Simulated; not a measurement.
# BaSi2: response to strain

BaSi2 is deformed so: equal xx and yy strain of -2 %. What stress and forces result, by LAPW, PAW and all-electron datasets made for the crystal?

Program: an electronic-structure code. Level of theory: DFT LDA, scalar-relativistic. These are calculated values, not measurements.

## Step 1: The system as given

Symmetry: P-3m1, No. 164, trigonal system. The conventional cell has a = 4.047 Å, b = 4.047 Å, c = 5.330 Å, α = 90.00°, β = 90.00°, γ = 120.00°. Ba (site symmetry -3m) has 6 Si at 3.28 Å in its first shell of neighbours. Si (site symmetry 3m) is surrounded by 3 Si at 2.45 Å and 3 Ba at 3.28 Å.

Structure file:

```cif
data_structure
_symmetry_space_group_name_H-M 'P 1'
_symmetry_Int_Tables_number 1
_cell_length_a 4.0470
_cell_length_b 4.0470
_cell_length_c 5.3300
_cell_angle_alpha 90.000
_cell_angle_beta 90.000
_cell_angle_gamma 120.000
_cell_volume 75.60
loop_
_atom_site_label
_atom_site_type_symbol
_atom_site_fract_x
_atom_site_fract_y
_atom_site_fract_z
_atom_site_occupancy
Ba1 Ba 0.00000 0.00000 0.00000 1
Si1 Si 0.33333 0.66667 0.43200 1
Si2 Si 0.66667 0.33333 0.56800 1
```

Atoms are numbered in the order of the input: Ba1, Si2, Si3.

## Step 2: After the deformation

Space group P-3m1 before, P-3m1 after.

## Step 3: LAPW, all electrons

Contents of input.yaml:

```yaml
crystal:
  lattice:
    - [3.9660579592, 0.0, 0.0]
    - [-1.9830289796, 3.4347069456, 0.0]
    - [0.0, 0.0, 5.33]
  atoms:
    - { symbol: Ba, position: [0.0, 0.0, 0.0] }
    - { symbol: Si, position: [0.3333333333, 0.6666666667, 0.432] }
    - { symbol: Si, position: [0.6666666667, 0.3333333333, 0.568] }
kpoints:
  mp_grid: { grid: [12, 12, 8] }
  band_path:
    path:
      - [0.0, 0.0, 0.0]
      - [0.5, 0.0, 0.0]
      - [0.3333333333, 0.3333333333, 0.0]
      - [0.0, 0.0, 0.0]
      - [0.0, 0.0, 0.5]
      - [0.5, 0.0, 0.5]
      - [0.3333333333, 0.3333333333, 0.5]
      - [0.0, 0.0, 0.5]
      - [0.5, 0.0, 0.5]
    npoints: 5
scf:
  occupations: { method: fermi_dirac, width: 0.08 }
hamiltonian:
  xc: lda
  pseudopotentials: { kind: all_electron, lapw: { basis_error: 0.001 } }
output:
  forces: true
  stress: true
  eigenvalues: true
```

Started as:

```
$ dft run input.yaml --threads 1 --pin off --max-ram 4096MiB --backend cpu --events-out ev --progress --plain --runs-dir out
```

The log of the run, shortened:

```text
LAPW: plane waves up to 7.356 Å⁻¹, error target 1.0e-3 eV per atom; small_component_spin mean_spin; Si in spheres of 1.201 Å, 12 of its electrons in bands, Dirac shells []; Ba in spheres of 1.431 Å, 28 of its electrons in bands, Dirac shells []
[...]
Pseudopotentials: kind: all_electron
Pseudopotential: Ba, LAPW, valence charge 28, Koelling and Harmon's equation, gaussian nucleus
Pseudopotential: Si, LAPW, valence charge 12, Koelling and Harmon's equation, gaussian nucleus
Functional definition: SPW92
[...]
Crystal: 3 atoms, lattice volume = 72.607 Å³
Basis set: ecut = 206.18801473230596 eV, 493 PW (Γ), exchange–correlation at level 2
Bands: 32, of which v1, the nominal top of the filled ones, is band 26 counted from 1 (25 counted from 0)
Symmetry: 12 space group operations
Space group: P-3m1 (ITA 164), of the structure as read, at distance tolerance 4.2e-5 Å
k-points: 131 of 1152
[...]
SCF iter   1: F=—  HF=-236934.397418 eV  |F-HF|=—  |Δ(HF+E_count)|=         —  Δρ=2.39e-2  dr2=5.36e-1  ethr=1.03e-3  ⟨swp⟩=2.0  Hψ=28399  notcnv=0
[...]
the basis was enlarged: its passes take 7.5 MiB over the memory plan, 1 of 1 planned eigensolver slots
[...]
SCF iter   9: F=-236934.230625 eV  HF=-236934.230625 eV  |F-HF|=4.99e-8  |Δ(HF+E_count)|=   1.16e-7  Δρ=5.87e-6  dr2=5.98e-8  ethr=1.31e-9  ⟨swp⟩=2.6  Hψ=12602  notcnv=0
[...]
NSCF: frozen V_eff on 41 k-points
SCF converged after 9 iterations
Free energy (F): -236934.230625 eV
[...]
E sigma→0 (E₀):  -236934.221626 eV
Entropy (-TS):   -0.017998 eV (-5.999 meV/atom)
Fermi energy:    11.361767 eV
[...]
--- Forces (eV/Å), atoms counted from 1 ---
  atom   1  Ba     0.00000000     0.00000000     0.00000000
  atom   2  Si    -0.00000000    -0.00000000     0.15060225
  atom   3  Si     0.00000000     0.00000000    -0.15060225
[...]
--- Stress (GPa, compression-positive) ---
        0.558670      -0.000000       0.000000
        0.000000       0.558670      -0.000000
        0.000000      -0.000000      -1.757188
  P = ⅓ Tr σ = -0.2133 GPa (-2.133 kbar)
--- Band table (eV; the first three rows and the last of 131) ---
[...]
```

It took 47 s on 1 thread of Arm Neoverse V2, shared host; peak memory 0.57 GiB.

In short: pressure -0.21 GPa; no gap; largest force 0.151 eV/Å.

## Step 4: PAW with frozen cores

Contents of input.yaml:

```yaml
crystal:
  lattice:
    - [3.9660579592, 0.0, 0.0]
    - [-1.9830289796, 3.4347069456, 0.0]
    - [0.0, 0.0, 5.33]
  atoms:
    - { symbol: Ba, position: [0.0, 0.0, 0.0] }
    - { symbol: Si, position: [0.3333333333, 0.6666666667, 0.432] }
    - { symbol: Si, position: [0.6666666667, 0.3333333333, 0.568] }
kpoints:
  mp_grid: { grid: [12, 12, 8] }
scf:
  occupations: { method: fermi_dirac, width: 0.08 }
hamiltonian:
  xc: lda
  pseudopotentials: { kind: paw }
output:
  forces: true
  stress: true
  eigenvalues: true
  efg: { contact_densities: true }
```

Started as:

```
$ dft run input.yaml --threads 1 --pin off --max-ram 4096MiB --backend cpu --events-out ev --progress --plain --runs-dir out
```

The log of the run:

```text
Ba: output.efg is read without spin–orbit coupling, which moves field gradients at and beside such atoms by some per cent and up to a factor of two; PAW files take it under magnetization.noncollinear and magnetization.spin_orbit
Engine: dft
Pseudopotentials: kind: paw
Pseudopotential: Ba, paw, valence charge 10, recommended cutoff 420 eV (normal)
Pseudopotential: Si, paw, valence charge 4, recommended cutoff 420 eV (normal)
[... 1 set-up line as earlier in the session ...]
  exchange = slater_x
  correlation = pw_c
Crystal: 3 atoms, lattice volume = 72.607 Å³
Basis set: ecut = 420 eV, 1421 PW (Γ)
Bands: 13, of which v1, the nominal top of the filled ones, is band 9 counted from 1 (8 counted from 0)
[... 2 set-up lines as earlier in the session ...]
k-points: 131 of 1152
Non-local potential: Ba, projectors of the file, l = 0: 3, l = 1: 2, l = 2: 2, l = 3: 2
Non-local potential: Si, projectors of the file, l = 0: 2, l = 1: 2, l = 2: 2
PAW form: soft (Blöchl's): semilocal exchange-correlation on the pseudo side does not see the compensation charge
PAW frozen core: Ba, regenerated for the run's functional, and the local potential with it (the file was generated under x = pbe(κ = 0.804, μ = 0.2195149727645171), c = pbe(β = 0.06672455060314922))
PAW frozen core: Si, regenerated for the run's functional, and the local potential with it (the file was generated under x = pbe(κ = 0.804, μ = 0.2195149727645171), c = pbe(β = 0.06672455060314922))
PAW one-centre angular grid: Ba, 194 points (default); XC on 64 Gauss nodes
PAW one-centre angular grid: Si, 110 points (default); XC on 64 Gauss nodes
Initial density: superposition of atomic densities (neutral atoms: chi_scale 0, normalization atom), corrected by the library's trained network
Initial wavefunctions: pseudopotential atomic-orbital guess
Functional: x = slater, c = lda
SCF iter   1: F=—  HF=-6998.240095 eV  |F-HF|=—  |Δ(HF+E_count)|=         —  Δρ=4.54e-3  dr2=1.65e-2  ethr=1.77e-3  ⟨swp⟩=6.9  Hψ=12352  notcnv=0
preconditioner: auto → none  [metal: Δε(μ)=0.026 eV  Ē_g=9.925 eV  σ=0.080 eV  W_gap=0.08  n_scr=8 (ndim 8)  ℏωp=17.4 eV  f_vac=0.000  D(μ)=0.83/eV (n_scr^D=2)  sad-step TF]
SCF iter   2: F=—  HF=-6998.237212 eV  |F-HF|=—  |Δ(HF+E_count)|=   2.88e-3  Δρ=2.71e-3  dr2=6.76e-3  ethr=9.19e-5  ⟨swp⟩=1.3  Hψ=2803  notcnv=0
SCF iter   3: F=—  HF=-6998.235916 eV  |F-HF|=—  |Δ(HF+E_count)|=   1.30e-3  Δρ=5.29e-4  dr2=7.38e-4  ethr=3.76e-5  ⟨swp⟩=2.0  Hψ=2269  notcnv=0
SCF iter   4: F=—  HF=-6998.235704 eV  |F-HF|=—  |Δ(HF+E_count)|=   2.12e-4  Δρ=1.50e-4  dr2=4.09e-5  ethr=4.10e-6  ⟨swp⟩=2.0  Hψ=2252  notcnv=0
SCF iter   5: F=—  HF=-6998.235690 eV  |F-HF|=—  |Δ(HF+E_count)|=   1.40e-5  Δρ=5.44e-5  dr2=1.60e-6  ethr=2.27e-7  ⟨swp⟩=2.0  Hψ=2665  notcnv=0
SCF iter   6: F=-6998.235690 eV  HF=-6998.235690 eV  |F-HF|=2.72e-8  |Δ(HF+E_count)|=   3.88e-7  Δρ=1.23e-5  dr2=6.16e-8  ethr=5.56e-10  ⟨swp⟩=4.8  Hψ=10301  notcnv=0
SCF 1 converged in 6 iterations: F = -6998.235690 eV  dr2 = 6.16e-8
SCF converged after 6 iterations
Free energy (F): -6998.235690 eV
Harris-Foulkes:  -6998.235690 eV  (|F-HF|=2.72e-8)
Internal energy: -6998.217621 eV  (E = F + TS)
E sigma→0 (E₀):  -6998.226655 eV
Entropy (-TS):   -0.018068 eV (-6.023 meV/atom)
Fermi energy:    9.081102 eV
--- Per-component energies (eV) ---
  E_band       = -14.878428
  E_kinetic    = 251.688749
  E_local      = -279.425945  (includes V_loc(G=0)·N_el)
  E_nonlocal   = 114.269311
  E_hartree    = 87.506563
  E_xc         = -278.095317
  E_vxc        = -232.212609  (∫ρ·V_xc dr)
  E_paw        = -6029.824165  (= ΣΔE_a)
  E_vpaw       = -44.212897  (= ΣTr[D̂ρ^β])
  E_aug_tail   = 0.000010  (compensation charges beyond the density's cutoff)
  E_ewald      = -864.788004
  E_core_change = 0.451177  (= ΣΔE_core)
  E_smearing   = -0.018068  (= −TS)
  E_closure    = 0.000000  (closes the sum)
  Σ components = -6998.235690   (vs F -6998.235690, Δ=0.00e0)
--- Forces (eV/Å), atoms counted from 1 ---
  atom   1  Ba    -0.00000000     0.00000000     0.00000000
  atom   2  Si     0.00000000    -0.00000000     0.15182994
  atom   3  Si     0.00000000     0.00000000    -0.15182994
  max |Σ_I F_I| component: 2.78e-17 eV/Å
--- Stress (GPa, compression-positive) ---
        0.565821       0.000000       0.000000
       -0.000000       0.565821      -0.000000
        0.000000      -0.000000      -1.747477
  P = ⅓ Tr σ = -0.2053 GPa (-2.053 kbar)
--- PAW observables at the nuclei: V_zz in 10²¹ V/m², potentials from the cell's mean, atoms counted from 1 ---
  atom   1  Ba V_zz =    -1.265479   η = 0.0000   by run symmetry: allowed
            electrostatic potential = -9624.281982 V   contact ρ = 2057506.493387 e/Å³
  atom   2  Si V_zz =    -1.767176   η = 0.0000   by run symmetry: allowed
            electrostatic potential = -1362.372568 V   contact ρ = 12694.304628 e/Å³
  atom   3  Si V_zz =    -1.767176   η = 0.0000   by run symmetry: allowed
            electrostatic potential = -1362.372568 V   contact ρ = 12694.304628 e/Å³
--- Band table (eV; the first three rows and the last of 131) ---
  k-point 0: bands = ["-18.7033", "-4.2238", "-3.4106", "-3.4106", "-2.0390", "6.1590", "7.4341", "7.4341", "7.7944", "9.7634", "11.2096", "11.2096", "12.4525"]
  k-point 1: bands = ["-18.7028", "-4.3233", "-3.4095", "-3.4095", "-1.8614", "5.7703", "7.4619", "7.4619", "8.1623", "9.7874", "10.9522", "10.9522", "12.2678"]
  k-point 2: bands = ["-18.7015", "-4.5231", "-3.4070", "-3.4070", "-1.4569", "5.0816", "7.5337", "7.5337", "8.8436", "9.8540", "10.5208", "10.5208", "11.8592"]
  k-point 130: bands = ["-18.5572", "-4.2281", "-4.2281", "-3.9946", "0.9134", "0.9134", "5.0161", "7.7280", "7.7280", "10.8062", "12.1138", "12.1138", "13.1014"]
```

Wall time 7.9 s (1 thread of Arm Neoverse V2, shared host); peak memory 0.45 GiB.

This run gives: pressure -0.21 GPa; no gap; largest force 0.152 eV/Å; Vzz Ba1 -1.27 (η = 0.00), Si2 -1.77 (η = 0.00) (10²¹ V/m²).

## Step 5: All-electron PAW on datasets made for the crystal

input.yaml, as its differences from that of step 4:

```diff
@@ -15,3 +15,3 @@
   xc: lda
-  pseudopotentials: { kind: paw }
+  pseudopotentials: { kind: all_electron, datasets: crystal }
 output:
```

Started as:

```
$ dft run input.yaml --threads 1 --pin off --max-ram 4096MiB --backend cpu --events-out ev --progress --plain --runs-dir out
```

The log of the run:

```text
hamiltonian.pseudopotentials.datasets: crystal makes datasets for this crystal and solves the spheres of its atoms anew in each pass: cutoff 220.0 eV, the density's 880.0 eV; for an error of 0.50 meV an atom under PBE, 1.5 meV for the cell; an energy difference from a run of another recipe may be off by several times the error for the cell, under r2SCAN by more, where some 0.1 meV an atom stays at smaller errors; Si in spheres of 1.196 Å, 4 of its electrons in bands; Ba in spheres of 1.376 Å, 10 of its electrons in bands
band count auto-derived: 14 (N_el = 18.0; filled up to band 9; 13 by the electrons, moments and atoms)
Ba: output.efg is read without spin–orbit coupling, which moves field gradients at and beside such atoms by some per cent and up to a factor of two; PAW files take it under magnetization.noncollinear and magnetization.spin_orbit
[... 2 set-up lines as earlier in the session ...]
Pseudopotential: Ba, paw, valence charge 10, recommended cutoff 220 eV (normal), Koelling and Harmon's equation, gaussian nucleus
Pseudopotential: Si, paw, valence charge 4, recommended cutoff 220 eV (normal), Koelling and Harmon's equation, gaussian nucleus
[... 3 set-up lines as earlier in the session ...]
Crystal: 3 atoms, lattice volume = 72.607 Å³
Basis set: ecut = 220 eV, 529 PW (Γ)
Bands: 14, of which v1, the nominal top of the filled ones, is band 9 counted from 1 (8 counted from 0)
[... 2 set-up lines as earlier in the session ...]
k-points: 131 of 1152
Non-local potential: Ba, projectors of the file, l = 0: 2, l = 1: 2, l = 2: 2, l = 3: 2
Non-local potential: Si, projectors of the file, l = 0: 1, l = 1: 1
[... 1 set-up line as earlier in the session ...]
PAW one-centre angular grid: Ba, 194 points (default); XC on its mesh's 1851 points in the sphere
PAW one-centre angular grid: Si, 110 points (default); XC on its mesh's 1955 points in the sphere
Initial density: superposition of atomic densities (neutral atoms: chi_scale 0, normalization atom)
[... 2 set-up lines as earlier in the session ...]
iter 1 solved again at ethr=3.47e-3 eV; its pass at ethr=1.00e-1 eV (dr2=6.25e-1 eV) is discarded
SCF iter   1: F=—  HF=-236934.386981 eV  |F-HF|=—  |Δ(HF+E_count)|=         —  Δρ=2.68e-2  dr2=6.30e-1  ethr=3.47e-3  ⟨swp⟩=4.3  Hψ=12401  notcnv=0
preconditioner: auto → none  [metal: Δε(μ)=0.037 eV  Ē_g=10.328 eV  σ=0.080 eV  W_gap=0.11  n_scr=8 (ndim 8)  ℏωp=17.4 eV  f_vac=0.003  D(μ)=0.77/eV (n_scr^D=2)  sad-step TF]
SCF iter   2: F=—  HF=-236934.284377 eV  |F-HF|=—  |Δ(HF+E_count)|=   1.03e-1  Δρ=1.61e-2  dr2=2.33e-1  ethr=3.47e-3  ⟨swp⟩=2.0  Hψ=3671  notcnv=0  defer=2
iter 3 solved again at ethr=2.42e-5 eV; its pass at ethr=1.29e-3 eV (dr2=4.35e-3 eV) is discarded
SCF iter   3: F=—  HF=-236934.233592 eV  |F-HF|=—  |Δ(HF+E_count)|=   5.08e-2  Δρ=2.24e-3  dr2=4.85e-3  ethr=2.42e-5  ⟨swp⟩=3.6  Hψ=10065  notcnv=0  defer=10
SCF iter   4: F=—  HF=-236934.232174 eV  |F-HF|=—  |Δ(HF+E_count)|=   1.42e-3  Δρ=7.84e-4  dr2=1.54e-3  ethr=2.42e-5  ⟨swp⟩=3.7  Hψ=4260  notcnv=0  defer=8
SCF iter   5: F=—  HF=-236934.231934 eV  |F-HF|=—  |Δ(HF+E_count)|=   2.39e-4  Δρ=4.57e-4  dr2=7.32e-4  ethr=8.58e-6  ⟨swp⟩=3.5  Hψ=5021  notcnv=0  defer=5
SCF iter   6: F=—  HF=-236934.231754 eV  |F-HF|=—  |Δ(HF+E_count)|=   1.81e-4  Δρ=2.22e-4  dr2=1.59e-4  ethr=4.07e-6  ⟨swp⟩=2.3  Hψ=3116  notcnv=0  defer=4
SCF iter   7: F=—  HF=-236934.231724 eV  |F-HF|=—  |Δ(HF+E_count)|=   2.96e-5  Δρ=3.93e-5  dr2=3.44e-6  ethr=8.86e-7  ⟨swp⟩=3.2  Hψ=3558  notcnv=0  defer=2
SCF iter   8: F=—  HF=-236934.231725 eV  |F-HF|=—  |Δ(HF+E_count)|=   6.48e-7  Δρ=1.26e-5  dr2=1.11e-7  ethr=1.91e-8  ⟨swp⟩=4.1  Hψ=4978  notcnv=0  defer=1
SCF iter   9: F=-236934.231725 eV  HF=-236934.231725 eV  |F-HF|=2.99e-8  |Δ(HF+E_count)|=   1.87e-8  Δρ=5.76e-6  dr2=3.90e-8  ethr=6.16e-10  ⟨swp⟩=3.1  Hψ=3588  notcnv=0  defer=2
SCF 1 converged in 9 iterations: F = -236934.231723 eV  dr2 = 3.90e-8
  Residual-converged pass: ⟨swp⟩=4.7  Hψ=5426  notcnv=0  max |occ|·‖R‖ = 6.5e-6 eV (tolerance 6.5e-6 eV)  dr2=4.15e-8  dr2_onsite=1.73e-8  max |Δocc| = 1.5e-8
SCF converged after 9 iterations
Free energy (F): -236934.231723 eV
Harris-Foulkes:  -236934.231723 eV  (|F-HF|=2.99e-8)
Internal energy: -236934.213724 eV  (E = F + TS)
E sigma→0 (E₀):  -236934.222723 eV
Entropy (-TS):   -0.018000 eV (-6.000 meV/atom)
Past the cutoff: the bands carry plane waves up to 1.75 times it, of which those up to 1.5 times it add -0.000137 eV an atom, each by itself; the spheres take 0.000045 eV an atom off the energy for waves past 1.75 times it
By the cutoff:   a pressure is off by up to 0.004 GPa (1.2 times the spheres' own share and the shells' term, over an atom's volume, and 0.004 GPa: a bound that held against runs at twice the plane waves)
Past the cutoffs: a stress includes 0.0001 GPa for waves and charges beyond them, in addition to the slope of what the spheres take
In the spheres:  the bands' charges fall short by 2.4e-6 e at most (sound up to 1e-3)
Fermi energy:    11.361728 eV
--- Per-component energies (eV) ---
  The terms above E_closure are by the made datasets' own strengths, without shells solved beside the bands.
--- Forces (eV/Å), atoms counted from 1 ---
  atom   1  Ba     0.00000000     0.00000000     0.00000000
  atom   2  Si    -0.00000000    -0.00000000     0.15052855
  atom   3  Si     0.00000000     0.00000000    -0.15052855
  max |Σ_I F_I| component: 9.25e-18 eV/Å
--- Stress (GPa, compression-positive) ---
        0.552640       0.000000       0.000000
       -0.000000       0.552640      -0.000000
        0.000000      -0.000000      -1.762404
  P = ⅓ Tr σ = -0.2190 GPa (-2.190 kbar)
--- PAW observables at the nuclei: V_zz in 10²¹ V/m², potentials from the cell's mean, atoms counted from 1 ---
  atom   1  Ba V_zz =    -1.273766   η = 0.0000   by run symmetry: allowed
            electrostatic potential = -9619.281466 V   contact ρ = 2057092.262333 e/Å³
  atom   2  Si V_zz =    -1.834960   η = 0.0000   by run symmetry: allowed
            electrostatic potential = -1359.134765 V   contact ρ = 12703.110242 e/Å³
  atom   3  Si V_zz =    -1.834960   η = 0.0000   by run symmetry: allowed
            electrostatic potential = -1359.134765 V   contact ρ = 12703.110242 e/Å³
--- Band table (eV; the first three rows and the last of 131) ---
  k-point 0: bands = ["-16.4224", "-1.9435", "-1.1306", "-1.1306", "0.2447", "8.4335", "9.7164", "9.7164", "10.0749", "12.0526", "13.4927", "13.4927"]
  k-point 1: bands = ["-16.4219", "-2.0429", "-1.1295", "-1.1295", "0.4222", "8.0458", "9.7443", "9.7443", "10.4419", "12.0766", "13.2350", "13.2350"]
  k-point 2: bands = ["-16.4206", "-2.2424", "-1.1270", "-1.1270", "0.8266", "7.3579", "9.8162", "9.8162", "11.1227", "12.1432", "12.8030", "12.8030"]
  k-point 130: bands = ["-16.2763", "-1.9481", "-1.9481", "-1.7142", "3.1964", "3.1964", "7.2984", "10.0060", "10.0060", "13.0877", "14.3962", "14.3962"]
```

Run time: 14 s. Hardware: 1 thread of Arm Neoverse V2, shared host; peak memory 0.57 GiB.

This run gives: pressure -0.22 GPa; no gap; largest force 0.151 eV/Å; Vzz Ba1 -1.27 (η = 0.00), Si2 -1.83 (η = 0.00) (10²¹ V/m²).

## Step 6: Side by side

Stress (GPa, compression positive):

```
          method    xx    yy     zz    yz    xz    xy
            LAPW  0.56  0.56  -1.76  0.00  0.00  0.00
             PAW  0.57  0.57  -1.75  0.00  0.00  0.00
crystal datasets  0.55  0.55  -1.76  0.00  0.00  0.00
```

Forces (eV/Å):

```
atom  LAPW x  LAPW y  LAPW z  PAW x  PAW y   PAW z  crystal datasets x  crystal datasets y  crystal datasets z
 Ba1   0.000   0.000   0.000  0.000  0.000   0.000               0.000               0.000               0.000
 Si2   0.000   0.000   0.151  0.000  0.000   0.152               0.000               0.000               0.151
 Si3   0.000   0.000  -0.151  0.000  0.000  -0.152               0.000               0.000              -0.151
```

| method | pressure (GPa) | largest force (eV/Å) | Vzz Ba1 (10²¹ V/m²) | Vzz Si2 (10²¹ V/m²) | SCF cycles, by the record's count |
| --- | --- | --- | --- | --- | --- |
| LAPW | -0.21 | 0.151 | – | – | 9 |
| PAW | -0.21 | 0.152 | -1.27 | -1.77 | 6 |
| crystal datasets | -0.22 | 0.151 | -1.27 | -1.83 | 9 |

## Step 7: Outcome

```
                                 quantity                                              value
                                 pressure  LAPW -0.21, PAW -0.21, crystal datasets -0.22 GPa
largest shear or deviatoric stress (LAPW)                                           1.54 GPa
```

**Reading.** The largest part of the stress beyond the pressure is 1.54 GPa in size, in the zz component; the atoms are carried along and not relaxed. No run of the undeformed cell stands beside it, so pressure and stress hold what the given cell had before the change, as far as its symmetry allows. PAW: stress within 0.01 GPa of LAPW, forces within 2 meV/Å. Crystal datasets: stress within 0.01 GPa of LAPW, forces within 1 meV/Å. Spin-orbit coupling is left out, though the cell holds Ba; in elements this heavy it can shift bands and gaps by tenths of an eV.
